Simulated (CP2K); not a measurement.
TaN:

```
CELL_PARAMETERS angstrom
5.18500 0.00000 0.00000
-2.59250 4.49034 0.00000
0.00000 0.00000 2.90800
ATOMIC_POSITIONS crystal
Ta 0.01824 0.87068 0.02646
Ta 0.53686 0.84505 0.55472
Ta 0.63321 0.37848 0.39035
N 0.40205 0.92496 0.89132
N 0.48420 0.50549 0.07476
N 0.92543 0.47533 0.06239
```

The cell isn't the ideal one: all atoms moved at random.

Base run:

| Item | Value |
| --- | --- |
| Program | CP2K 2026.2 |
| Functional | revPBE |
| Dispersion | D3 |
| Potentials or basis | POTENTIAL_UZH Ta GTH-PBE-q13, N GTH-PBE-q5; DZVP-MOLOPT-PBE-GTH basis |
| Density cutoff | 6123 eV |
| k mesh | 6 × 6 × 9 |
| Occupations | fermi-dirac, width 0.05 eV |
| Spin | no spin polarisation |

Its results: band gap on the k mesh none (metal or under the smearing width); pressure 136.1 GPa; largest force 45.789 eV/Å.

Task: The run is repeated on the same cell with these changes: dispersion from D3 to D4. What comes out?

Result: Band gap on the k mesh none (metal or under the smearing width); pressure 138.8 GPa; largest force 45.584 eV/Å.

Caveats: the pressure on the cell as given is tens of GPa; the potentials were made for another functional, which shifts forces and pressure; the basis of atomic orbitals isn't converged, which shifts pressures, moduli and gaps; pairwise dispersion overbinds metals, which lowers pressure and volume.

Wall-clock times with 6 atoms in the input: revPBE+D3 single point, 2.6 min; revPBE+D4 single point, 2.6 min. They ran on one thread of Arm Neoverse V2. Launch command: `OMP_NUM_THREADS=1 cp2k.psmp -i tan_scf.inp -o tan_scf.out`. The times give a sense of scale, and aren't a controlled comparison. The hosts were shared with other jobs, which can slow a run.
